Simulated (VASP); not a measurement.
# H15O8 (a cell with a defect) in VASP: further runs

One crystal, H15O8 (a cell with a defect), is run at these levels: PBE+D3(BJ); tasks: single point, molecular dynamics.

Everything below comes from runs of VASP 6.6.1. Logs are shortened: lines on timing, memory, paths and dates and some standing lists are left out, and cuts for length are marked.

## Step 1: The structure

The cell holds a defect, 23 atoms: a = 4.678 Å, b = 4.678 Å, c = 6.803 Å, α = 90.00°, β = 90.00°, γ = 90.00°.

## Step 2: Single point, PBE+D3(BJ)

Input file INCAR:

```
ALGO = Fast
EDIFF = 1E-7
ENCUT = 520
GGA = PE
ISIF = 2
ISMEAR = -1
IVDW = 12
LASPH = T
LCHARG = F
LREAL = Auto
LWAVE = F
NBANDS = 48
NELM = 100
PREC = Accurate
SIGMA = 0.05
```

Input file KPOINTS:

```
k-points
0
Gamma
  2 2 2
```

Input file POSCAR:

```
H15O8
1.0
    4.6779000000      0.0000000000      0.0000000000
    0.0000000000      4.6779000000      0.0000000000
    0.0000000000      0.0000000000      6.8029000000
H O
15 8
Direct
    0.1939117980      0.0345667928      0.4178218113
    0.5242737126      0.3047307553      0.1276367432
    0.4773509481      0.3809187883      0.8284702112
    0.3701019688      0.0207999316     -0.0000293992
    0.6436648924      1.1433976784      0.5211306943
    0.5975117040      0.7270997670      0.3198929868
    0.3578528827      0.3137732743      0.6141351482
   -0.0414716005      0.1232604374      0.7535462817
    0.3656555292      0.7002714893      0.8491378677
   -0.0258449304      0.6602962868      0.4931867292
   -0.1666987323      0.6263066761      0.7010980611
    0.1051326450      0.3838260758      1.0031163180
    0.9456166228     -0.1152012655      0.9032618442
   -0.0130400393      1.1289467496      1.2377074483
    0.4355586909      0.5393445777      0.4494700789
   -0.0250753543     -0.0005985592      0.3611989005
   -0.0173795934      0.5479168003      0.6134295668
    0.0813399175      0.5961435687      0.0065560276
   -0.1327304987      0.0867483272      0.8928398183
    0.5268817204      0.5777592509      0.8041570507
    0.4536009748      0.0936317578      1.1225065781
    0.4236943928      0.1362577225      0.5619368211
    0.4864362214      0.5753863913      0.3104999339
```

Potentials or basis: VASP PAW PBE potentials, release 64 (H, O).

Command:

```sh
> cat potpaw_PBE.64/H/POTCAR potpaw_PBE.64/O/POTCAR > POTCAR
> mpirun -np 1 vasp_std > vasp.out
```

OUTCAR:

```text
EDIFF = 1E-7
   ENCUT = 520
   GGA = PE
   ISIF = 2
   ISMEAR = -1
   IVDW = 12
   LASPH = T
   LREAL = Auto
   NELM = 100
   PREC = Accurate
 IVDW          = 12

 ion  position               nearest neighbor table
   1  0.194  0.035  0.418-  16 1.11
   2  0.524  0.305  0.128-  21 1.04
   3  0.477  0.381  0.828-  20 0.96
   4  0.370  0.021  1.000-  21 0.98
   5  0.644  0.143  0.521-  22 1.07
   6  0.598  0.727  0.320-  23 0.88
   7  0.358  0.314  0.614-  22 0.95
   8  0.959  0.123  0.754-  19 1.05
   9  0.366  0.700  0.849-  20 1.00
  10  0.974  0.660  0.493-  17 0.97
  11  0.833  0.626  0.701-  17 0.99
  12  0.105  0.384  0.003-  18 1.00
  13  0.946  0.885  0.903-  19 1.02
  14  0.987  0.129  0.238-  16 1.04
  15  0.436  0.539  0.449-  23 0.99
  16  0.975  0.999  0.361-  14 1.04   1 1.11
  17  0.983  0.548  0.613-  10 0.97  11 0.99
  18  0.081  0.596  0.007-  12 1.00
  19  0.867  0.087  0.893-  13 1.02   8 1.05
  20  0.527  0.578  0.804-   3 0.96   9 1.00
  21  0.454  0.094  0.123-   4 0.98   2 1.04
  22  0.424  0.136  0.562-   7 0.95   5 1.07
  23  0.486  0.575  0.310-   6 0.88  15 0.99

  LATTYP: Found a simple tetragonal cell.
 ALAT       =     4.6779000000
 C/A-ratio  =     1.4542636653

  Lattice vectors:

 A1 = (   4.6779000000,   0.0000000000,   0.0000000000)
 A2 = (   0.0000000000,   4.6779000000,   0.0000000000)
 A3 = (   0.0000000000,   0.0000000000,   6.8029000000)

Analysis of symmetry for initial positions (statically):
=====================================================================
 Subroutine PRICEL returns:
 Original cell was already a primitive cell.

 Routine SETGRP: Setting up the symmetry group for a
 simple tetragonal supercell.

 Subroutine GETGRP returns: Found  1 space group operations
 (whereof  1 operations were pure point group operations)
 out of a pool of 16 trial point group operations.

The static configuration has the point symmetry C_1 .

Analysis of symmetry for dynamics (positions and initial velocities):
=====================================================================
 Subroutine PRICEL returns:
 Original cell was already a primitive cell.

 Routine SETGRP: Setting up the symmetry group for a
 simple tetragonal supercell.

 Subroutine GETGRP returns: Found  1 space group operations
 (whereof  1 operations were pure point group operations)
 out of a pool of 16 trial point group operations.

The dynamic configuration has the point symmetry C_1 .

 Subroutine INISYM returns: Found  1 space group operations
 (whereof  1 operations are pure point group operations),
 and found     1 'primitive' translations

----------------------------------------------------------------------------------------

                                     Primitive cell

  volume of cell :     148.8661

  direct lattice vectors                    reciprocal lattice vectors
     4.677900000  0.000000000  0.000000000     0.213771137  0.000000000  0.000000000
     0.000000000  4.677900000  0.000000000     0.000000000  0.213771137  0.000000000
     0.000000000  0.000000000  6.802900000     0.000000000  0.000000000  0.146996134

  length of vectors
     4.677900000  4.677900000  6.802900000     0.213771137  0.213771137  0.146996134

  position of ions in fractional coordinates (direct lattice)
     0.193911798  0.034566793  0.417821811
     0.524273713  0.304730755  0.127636743
     0.477350948  0.380918788  0.828470211
     0.370101969  0.020799932  0.999970601
     0.643664892  0.143397678  0.521130694
     0.597511704  0.727099767  0.319892987
[... 15 lines left out ...]
     0.423694393  0.136257722  0.561936821
     0.486436221  0.575386391  0.310499934

  ion indices of the primitive-cell ions
   primitive index   ion index
                 1           1
                 2           2
                 3           3
                 4           4
                 5           5
                 6           6
[... 15 lines left out ...]
                22          22
                23          23

----------------------------------------------------------------------------------------

 KPOINTS: k-points

Automatic generation of k-mesh.
 Grid dimensions read from file:
 generate k-points for:    2    2    2

 Generating k-lattice:

  Cartesian coordinates                     Fractional coordinates (reciprocal lattice)
     0.106885568  0.000000000  0.000000000     0.500000000  0.000000000  0.000000000
     0.000000000  0.106885568  0.000000000     0.000000000  0.500000000  0.000000000
     0.000000000  0.000000000  0.073498067     0.000000000  0.000000000  0.500000000

  Length of vectors
     0.106885568  0.106885568  0.073498067

  Shift w.r.t. Gamma in fractional coordinates (k-lattice)
     0.000000000  0.000000000  0.000000000

 Subroutine IBZKPT returns following result:
 ===========================================

 Found      8 irreducible k-points:

 Following reciprocal coordinates:
            Coordinates               Weight
  0.000000  0.000000  0.000000      1.000000
  0.500000  0.000000  0.000000      1.000000
  0.000000  0.500000  0.000000      1.000000
  0.500000  0.500000  0.000000      1.000000
  0.000000  0.000000  0.500000      1.000000
  0.500000  0.000000  0.500000      1.000000
  0.000000  0.500000  0.500000      1.000000
  0.500000  0.500000  0.500000      1.000000
   k-points           NKPTS =      8   k-points in BZ     NKDIM =      8   number of bands    NBANDS=     48
   number of dos      NEDOS =    301   number of ions     NIONS =     23
   total plane-waves  NPLWV =  69984
   dimension x,y,z NGX =    36 NGY =   36 NGZ =   54
   dimension x,y,z NGXF=    72 NGYF=   72 NGZF=  108
   ions per type =              15   8
   NGX,Y,Z   is equivalent  to a cutoff of  12.79, 12.79, 13.20 a.u.
   NGXF,Y,Z  is equivalent  to a cutoff of  25.59, 25.59, 26.39 a.u.
 SYSTEM =  unknown system
   PREC   = accura    normal or accurate (medium, high low for compatibility)
   ISTART =      0    job   : 0-new  1-cont  2-samecut
   ICHARG =      2    charge: 1-file 2-atom 10-const
   ISPIN  =      1    spin polarized calculation?
   LNONCOLLINEAR =      F non collinear calculations
   LSORBIT =      F    spin-orbit coupling
   LASPH  =      T    aspherical Exc in radial PAW
   ENCUT  =  520.0 eV  38.22 Ry    6.18 a.u.   8.70  8.70 12.65*2*pi/ulx,y,z
   NELM   =    100;   NELMIN=  2; NELMDL= -5     # of ELM steps
   EDIFF  = 0.1E-06   stopping-criterion for ELM
   LREAL  =      T    real-space projection
   EDIFFG = 0.1E-05   stopping-criterion for IOM
   NSW    =      0    number of steps for IOM
   IBRION =     -1    ionic relax: 0-MD 1-quasi-New 2-CG
   NFREE  =      0    steps in history (QN), initial steepest desc. (CG)
   ISIF   =      2    stress and relaxation
   ISYM   =      2    0-nonsym 1-usesym 2-fastsym
   POTIM  = 0.5000    time-step for ionic-motion
   TEBEG  =    0.0;   TEEND  =   0.0 temperature during run
   PSTRESS=    0.0 pullay stress
   NELECT =      63.0000    total number of electrons
   NUPDOWN=      -1.0000    fix difference up-down
   EMIN   =  10.00;   EMAX   =-10.00  energy-range for DOS
   EFERMI =   0.00;   METHOD = LEGACY
   ISMEAR =    -1;   SIGMA  =   0.05  broadening in eV -4-tet -1-fermi 0-gaus
   EFERMI_NEDOS =   21; number of points for ismear=-14 and -15
   IALGO  =     68    algorithm
   IMIX   =      4    mixing-type and parameters
     AMIX     =   0.40;   BMIX     =  1.00
     AMIX_MAG =   1.60;   BMIX_MAG =  1.00
  volume/ion in A,a.u.               =       6.47        43.68
  Fermi-wavevector in a.u.,A,eV,Ry     =   1.229107  2.322675 20.554376  1.510704
  Thomas-Fermi vector in A             =   2.364007
   LORBIT       =      0    0 simple, 1 ext, 2 COOP (PROOUT), +10 PAW based schemes
   GGA     = PE    functional components
   LHFCALC =     F    Hartree Fock is set to
   AEXX    =    0.0000 exact exchange contribution
   IVDW    =    12    specifies the selected vdW correction
   LEPSILON=     F    determine dielectric tensor
   LRPA    =     F    only Hartree local field effects (RPA)
 non-spin polarized calculation
 RMM-DIIS sequential band-by-band and
  energy-cutoff  :      520.00
  volume of cell :      148.87
 maximum number of plane-waves:      4041
 NGX is ok and might be reduce to    36
   NGX = 17   NGY = 17   NGZ = 25

 number of electron      62.9999998 magnetization

 Free energy of the ion-electron system (eV)
  ---------------------------------------------------
  ext. energy  EPLUGINS =         0.00000000
  ---------------------------------------------------
  free energy    TOTEN  =      -106.63506640 eV

  energy without entropy =     -106.55153126  energy(sigma->0) =     -106.59329883

 E-fermi :  -1.2452     XC(G=0):  -9.0382

 val. band max:       -1.2581122009   @ k =   0.0000   0.5000   0.5000
 cond. band min:      -1.2115522572   @ k =   0.0000   0.5000   0.0000
 fundamental gap:      0.0465599436
 Fermi energy:        -1.2452390721

 k-point     1 :       0.0000    0.0000    0.0000
  band No.  band energies     occupation
      1     -21.4677      2.00000
      2     -20.8114      2.00000
      3     -20.4429      2.00000
      4     -20.1067      2.00000
      5     -20.0493      2.00000
      6     -19.4815      2.00000
[... 35 lines left out ...]
     42      10.2094      0.00000
     43      10.5333      0.00000

 k-point     2 :       0.5000    0.0000    0.0000
  band No.  band energies     occupation
      1     -21.2568      2.00000
      2     -20.7759      2.00000
      3     -20.5325      2.00000
      4     -20.2604      2.00000
      5     -19.9521      2.00000
      6     -19.5574      2.00000
[... 265 lines left out ...]
     42       9.8372      0.00000
     43      10.2114      0.00000

 k-point     8 :       0.5000    0.5000    0.5000
  band No.  band energies     occupation
      1     -21.1047      2.00000
      2     -20.7947      2.00000
      3     -20.5177      2.00000
      4     -20.1841      2.00000
      5     -20.0221      2.00000
      6     -19.6070      2.00000
[... 35 lines left out ...]
     42       9.6779      0.00000
     43      10.1929      0.00000
 [bands above 43 left out]

------------------------ aborting loop because EDIFF is reached ----------------------------------------

 Edisp (eV)   -1.28819

 E8    (eV) :    -0.2706

  FORCE on cell =-STRESS in cart. coord.  units (eV):
  Direction    XX          YY          ZZ          XY          YZ          ZX
  --------------------------------------------------------------------------------------
  -------------------------------------------------------------------------------------
  Total       1.53141     6.31766     1.38888     2.42540     0.43009     0.56670
  in kB      16.48185    67.99399    14.94785    26.10344     4.62885     6.09911
  external pressure =       33.14 kB  Pullay stress =        0.00 kB

 VOLUME and BASIS-vectors are now :
 -----------------------------------------------------------------------------
  energy-cutoff  :      520.00
  volume of cell :      148.87
      direct lattice vectors                 reciprocal lattice vectors
     4.677900000  0.000000000  0.000000000     0.213771137  0.000000000  0.000000000
     0.000000000  4.677900000  0.000000000     0.000000000  0.213771137  0.000000000
     0.000000000  0.000000000  6.802900000     0.000000000  0.000000000  0.146996134

 POSITION                                       TOTAL-FORCE (eV/Angst)
 -----------------------------------------------------------------------------------
      0.90710      0.16170      2.84240        -2.153363     -0.186981     -0.553522
      2.45250      1.42550      0.86830        -0.945605     -1.870917     -0.279721
      2.23300      1.78190      5.63600         0.161292     -0.246166      0.647218
      1.73130      0.09730      6.80270         0.532231      0.693686      0.460004
      3.01100      0.67080      3.54520        -2.315739      0.132544      0.389314
      2.79510      3.40130      2.17620         3.854569      5.452914     -0.307010
[... 15 lines left out ...]
      1.98200      0.63740      3.82280         2.570183     -2.082109     -0.849287
      2.27550      2.69160      2.11230        -3.456859     -4.837195      0.605343
 -----------------------------------------------------------------------------------
    total drift:                               -0.008775      0.007099     -0.002261

  FREE ENERGIE OF THE ION-ELECTRON SYSTEM (eV)
  ---------------------------------------------------
  free  energy   TOTEN  =      -107.9232595142 eV

  energy  without entropy=     -107.8397243742  energy(sigma->0) =     -107.88149194
```

Wall time 76 s (1 thread of Intel Xeon Platinum 8488C (Sapphire Rapids), shared host); peak memory 0.29 GiB.

What came out:

```
Free energy                : -107.9233 eV
Pressure                   : 3.3 GPa
Largest force              : 6.685 eV/Å
Band gap on the k mesh     : none (metal or under the smearing width)
Dispersion energy per atom : -0.056 eV
```

Forces in eV/Å, atoms in the order of the input:
```
H   -2.153 -0.187 -0.554
H   -0.946 -1.871 -0.280
H    0.161 -0.246  0.647
H    0.532  0.694  0.460
H   -2.316  0.133  0.389
H    3.855  5.453 -0.307
H   -0.325  1.061  0.273
H   -1.264  0.302  2.061
H    0.081 -1.090  0.040
H    0.036  0.294 -0.570
H   -0.223 -0.398  0.051
H   -0.476  0.719 -0.065
H   -0.707  0.230  1.045
H   -0.340 -1.648  1.767
H    0.057  0.066 -1.048
O    1.748  1.886 -0.698
O    0.531 -0.342 -0.092
O   -0.069 -0.151  0.399
O    2.504 -0.510 -3.345
O    0.257  1.184 -0.389
O   -0.057  1.340  0.460
O    2.570 -2.082 -0.849
O   -3.457 -4.837  0.605
```

Stress tensor (GPa, compression positive):
```
1.65 2.61 0.61
2.61 6.80 0.46
0.61 0.46 1.49
```

Levels at points of the mesh, in eV from the Fermi level:
```csv
k point,band 28,band 29,band 30,band 31,band 32,band 33,band 34,band 35,band 36,band 37
"(0.00, 0.00, 0.00)",-0.98,-0.63,-0.29,-0.19,-0.01,4.24,7.02,7.54,8.08,9.38
"(0.50, 0.00, 0.00)",-0.98,-0.59,-0.42,-0.19,-0.05,6.06,6.63,7.89,8.56,8.88
"(0.00, 0.50, 0.00)",-0.95,-0.69,-0.27,-0.22,0.03,5.97,7.28,7.48,8.23,8.73
"(0.50, 0.50, 0.00)",-0.81,-0.54,-0.27,-0.12,-0.04,6.77,7.36,7.88,8.40,8.55
"(0.00, 0.00, 0.50)",-0.75,-0.65,-0.51,-0.27,-0.06,5.21,5.96,7.93,8.42,9.44
"(0.50, 0.00, 0.50)",-1.02,-0.59,-0.32,-0.16,-0.05,6.41,7.30,7.57,7.67,9.12
"(0.00, 0.50, 0.50)",-1.05,-0.61,-0.33,-0.14,-0.01,6.44,7.23,7.57,8.02,8.70
"(0.50, 0.50, 0.50)",-0.98,-0.60,-0.28,-0.03,0.06,6.90,7.57,7.95,8.37,8.49
```

Caveat: the k mesh is coarse (spacing up to 0.67 Å⁻¹), so the values aren't converged; an odd number of electrons without spin polarisation forces a metal; a magnetic or distorted state may lie lower.

## Step 3: Molecular dynamics, PBE+D3(BJ)

Input file INCAR:

```
SYSTEM = H15O8
PREC = Accurate ; ENCUT = 520
EDIFF = 1E-5 ; ISMEAR = -1
SIGMA = 0.05 ; LREAL = Auto
LASPH = .TRUE. ; NELM = 100
ALGO = Fast ; ISIF = 2
LWAVE = .FALSE. ; LCHARG = .FALSE.
GGA = PE ; IVDW = 12
IBRION = 0 ; NSW = 40
POTIM = 0.5 ; TEBEG = 1440.0
TEEND = 1440.0 ; ISYM = 0
NELMIN = 4 ; RANDOM_SEED = 858389 0 0
MDALGO = 3 ; LANGEVIN_GAMMA = 10 10
```

Input file KPOINTS:

```
Automatic mesh
0
G
  2 2 2
  0 0 0
```

Input file POSCAR:

```
H15O8
1.0
    4.6779000000      0.0000000000      0.0000000000
    0.0000000000      4.6779000000      0.0000000000
    0.0000000000      0.0000000000      6.8029000000
H O
15 8
Direct
   -0.0113367500      0.3313157400      0.3893423200
    0.2348484600     -0.0220888200     -0.0490408400
    0.5860277900      0.2979687500      0.7106823200
    0.4437684600      0.2054274000      0.0802851900
    0.6642970000      0.9963736900      0.6194306000
    0.4013688000      0.4580433400      0.3196962000
    0.7415460500      0.0434945200      0.4231541900
   -0.1416068700     -0.2576215000      0.7906037100
    0.4019649200      0.5301689900      0.5923850600
    0.2538714200      0.9787328700      0.4154207900
   -0.0679748600      0.6042787600      0.5518082100
   -0.1045812800      0.4463880700      1.0939380200
    0.8216523500     -0.0137903500      0.9431956000
    0.1875513400      0.4625907800      0.9676959400
    0.4951018700      0.7278681100      0.1998643900
    0.0795292700      0.0428858500      0.3279389100
    0.0244699500      0.5523232900      0.4233374900
   -0.0077463500      0.4387437300     -0.0400880000
   -0.0961811200     -0.0447959100      0.7938543000
    0.4764808600      0.4822447700      0.7294275300
    0.4296101500      0.0011628100      1.0184806800
    0.5614039100     -0.0140004300      0.4932471500
    0.5486380100      0.5232182800      0.2149498300
```

Potentials or basis: VASP PAW PBE potentials, release 64 (H, O).

Command:

```sh
> cat potpaw_PBE.64/H/POTCAR potpaw_PBE.64/O/POTCAR > POTCAR
> mpirun -np 1 vasp_std > vasp.out
```

Wall time 14 min (1 thread of Intel Xeon Platinum 8488C (Sapphire Rapids), shared host); peak memory 0.36 GiB.

Results (log left out):

| Quantity | Value |
| --- | --- |
| Dispersion energy per atom | -0.055 eV |

Step by step:
```tsv
step	potential energy change (eV)	largest force (eV/Å)	pressure (GPa)	volume (Å³)	temperature (K)
1	0.0000	4.2056	-0.62	148.87	1502
2	0.0720	3.8050	-0.46	148.87	1464
3	0.1613	3.5528	0.17	148.87	1395
4	0.2717	4.6470	1.19	148.87	1346
5	0.3509	5.9697	2.52	148.87	1299
6	0.3486	6.3030	3.75	148.87	1270
7	0.2919	5.4784	4.84	148.87	1274
8	0.2124	3.9640	5.69	148.87	1289
9	0.1575	4.0290	6.41	148.87	1278
10	0.1483	4.4101	6.91	148.87	1274
11	0.1959	3.6610	7.16	148.87	1245
12	0.3177	3.7734	7.29	148.87	1156
13	0.4435	5.3419	7.27	148.87	1067
14	0.4646	5.9997	6.91	148.87	1005
15	0.3490	5.2604	6.03	148.87	1007
16	0.1671	3.5995	4.93	148.87	1028
17	-0.0041	3.3107	3.90	148.87	1022
18	-0.0862	3.3315	3.38	148.87	1020
19	-0.0970	3.7208	3.17	148.87	1014
20	-0.0548	3.9180	3.27	148.87	1010
21	0.0101	3.5557	3.51	148.87	1027
22	0.0797	3.7402	4.09	148.87	1006
23	0.1370	5.3257	4.44	148.87	967
24	0.1506	6.1998	5.04	148.87	986
25	0.0961	5.7274	5.23	148.87	1027
26	-0.0300	4.0286	5.41	148.87	1089
27	-0.1331	3.3409	5.44	148.87	1148
28	-0.1916	3.4682	5.48	148.87	1187
29	-0.1999	3.6153	5.77	148.87	1194
30	-0.1731	4.4420	5.92	148.87	1148
31	-0.1503	4.4500	5.98	148.87	1129
32	-0.1195	4.3872	5.95	148.87	1137
33	-0.0693	4.6036	5.87	148.87	1129
34	-0.0184	4.7927	5.78	148.87	1109
35	0.0180	4.3661	5.49	148.87	1108
36	0.0342	4.4130	5.03	148.87	1145
37	0.0344	4.9126	4.54	148.87	1172
38	-0.0050	4.7604	3.95	148.87	1179
39	-0.0816	4.0994	3.40	148.87	1195
40	-0.1930	3.6173	2.97	148.87	1223
```

Caveat: the k mesh is coarse (spacing up to 0.67 Å⁻¹), so the values aren't converged.
